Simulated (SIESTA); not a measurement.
TaSe2, 3 atoms in the cell. The structure is trigonal, space group P-3m1 (No. 164). Conventional cell: a = 3.510 Å, b = 3.510 Å, c = 6.600 Å, α = 90.00°, β = 90.00°, γ = 120.00°. Ta (site symmetry -3m) is surrounded by 6 Se at 2.60 Å. Around Se (site symmetry 3m) lie 3 Ta at 2.60 Å. The cell is a database's computed one.

* Program: SIESTA 5.4.2
* Task: density of states
* Functional: PBE
* Dispersion: D3
* Potentials or basis: SPMS 1.0 NC or PseudoDojo by element (PBE files)
* Basis: SZ (energy shift 0.002 Ry)
* Grid cutoff: 800 Ry
* Energy shift: 0.002 Ry
* k mesh: 9 × 9 × 4
* Occupations: fermi-dirac, width 0.05 eV
* Spin: no spin polarisation
* broadening (eV): 0.05 eV
* window from (eV): -25 eV
* window to (eV): 10 eV
* energy points: 301
* Dispersion by: outside library
* k mesh for the DOS: 14 × 14 × 6

Potentials or basis: SPMS 1.0 NC or PseudoDojo by element (PBE files), SZ (energy shift 0.002 Ry).

Run with:

```bash
$ python run.py
```

Hardware: 1 thread of Arm Neoverse V1 (shared host).

Task: How long does it take, and how much memory?

Result: Wall time 26 s on 1 thread of Arm Neoverse V1 (shared host), peak memory 0.25 GiB. Counts: scf iterations 14, k points 167, bands 28.
